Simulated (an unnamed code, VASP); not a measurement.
## MgB2: VASP and the unnamed code over several settings

```
CELL_PARAMETERS angstrom
3.02202 0.00000 0.00000
-1.51101 2.61715 0.00000
0.00000 0.00000 3.45108
ATOMIC_POSITIONS crystal
Mg 0.00000 0.00000 0.00000
B 0.66667 0.33333 0.50000
B 0.33333 0.66667 0.50000
```

Single points on this cell with VASP 6.6.1 and the unnamed code. Each row is one pair of runs. Alike in all rows: spin: off; k mesh: 10 × 10 × 8; smearing: fermi-dirac, width 0.05 eV.

```csv
level,"VASP's potentials, cutoff","unnamed code's potentials, cutoff","gap on the k mesh at the Fermi level (eV), VASP","gap on the k mesh at the Fermi level (eV), the unnamed code","pressure (GPa), VASP","pressure (GPa), the unnamed code","largest component of the traceless stress (GPa), VASP","largest component of the traceless stress (GPa), the unnamed code"
PBE,"VASP PAW PBE potentials, release 64 (Mg, B), 520 eV","unnamed-code PAW, 420 eV",none,none,9.1,9.4,2.68,2.55
r2SCAN,"VASP PAW PBE potentials, release 64 (Mg, B), 520 eV","unnamed-code PAW, 500 eV",?,none,?,8.2,?,2.43
LDA,"VASP PAW LDA potentials, release 64 (Mg, B), 520 eV","unnamed-code PAW, 420 eV",none,none,1.4,2.0,2.14,2.08
```

Question: Fill in what VASP gave in row 2.

Answer: gap on the k mesh at the Fermi level (eV): none; pressure (GPa): 7.8; largest component of the traceless stress (GPa): 2.71.

A gap of «none» marks a metal or a gap that the smearing closes.

Caveats: the PAW data sets were made with another functional, which shifts forces and pressure a little (VASP); the PAW data sets come from PBE, with cores solved anew for the run's functional, which leaves a small shift of forces and pressure (unnamed code).

Wall times: LDA single point in the unnamed code, 0.78 s on 2 threads; PBE single point in the unnamed code, 1.1 s on 2 threads; r2SCAN single point in the unnamed code, 1.9 s on 2 threads. They ran on various Arm Neoverse and Intel Xeon processors. Each time covers all that its run computed. The hosts were shared, and the unnamed code was a development build.
